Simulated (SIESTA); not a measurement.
# GeSe under changes of volume

One of the cells (22.567 Å³/atom); the others are scaled copies at fixed shape and fractional positions:

```
Se Ge
1.0
    10.79000    0.00000    0.00000
     0.00000    3.82000    0.00000
     0.00000    0.00000    4.38000
Se Ge
4 4
Direct
  0.14800 0.25000 0.50300
  0.64800 0.25000 0.99700
  0.35200 0.75000 0.00300
  0.85200 0.75000 0.49700
  0.87900 0.25000 0.10600
  0.37900 0.25000 0.39400
  0.62100 0.75000 0.60600
  0.12100 0.75000 0.89400
```

| Item | Value |
| --- | --- |
| Program | SIESTA 5.4.2 |
| Functional | PBEsol |
| Potentials or basis | PseudoDojo 0.4 standard (PBEsol files) |
| Basis | DZP (energy shift 0.003 Ry; two zetas on semicore shells) |
| Grid cutoff | 800 Ry |
| Energy shift | 0.003 Ry |
| k mesh | 2 × 5 × 4 |
| Occupations | fermi-dirac, width 0.05 eV |
| Spin | no spin polarisation |

```csv
volume (Å³/atom),energy over the lowest point (meV/atom),pressure (GPa),gap on the mesh (eV),largest force (eV/Å)
21.213,?,?,?,?
21.664,24.58,5.0,0.62,0.901
22.115,12.61,3.5,0.66,0.751
22.567,4.82,2.1,0.69,0.605
23.018,0.71,0.9,0.73,0.454
23.469,0.00,-0.4,0.76,0.325
23.921,2.57,-1.4,0.80,0.212
```

Problem. What does the run at 21.213 Å³/atom give?

Solution. Energy over the lowest point 40.93 meV/atom; pressure 6.7 GPa; gap on the mesh 0.57 eV; largest force 1.085 eV/Å.

Worked out: A Birch-Murnaghan fit of order 3 (a polynomial in V^(-2/3)) to the other rows has its minimum at 23.33 Å³/atom with B0 = V·E''(V) = 60 GPa and B' = 3.3 at fixed shape and positions, which overstates the stiffness. It gives 40.92 meV/atom at 21.213 Å³/atom, against the run's 40.93, and -dE/dV = 6.6 GPa, against 6.7. A straight line through the other rows of the gap, of slope 1.79 eV per unit of ln V (its deformation potential), extrapolates to 0.58 eV, against the run's 0.57.

Energies are extrapolated to zero smearing.

Caveats: an odd mesh through Γ misses points on the zone boundary, where band edges often lie; the basis of atomic orbitals isn't converged, which shifts pressures, moduli and gaps; forces of over 1 eV/Å show positions far from the minimum, so gaps and moduli don't describe the material at rest (some runs). Spin-orbit coupling on Ge, Se is left out.

Timing: 7 timed runs behind this (PBEsol single point; inputs of 8 atoms) took 2.9 to 3.7 min of wall time each (median 3.5 min), on one thread of Arm Neoverse V1. Launch command of the longest: `siesta < GeSe.fdf > GeSe.out 2>&1`. The hosts were shared with other jobs, which can slow a run.
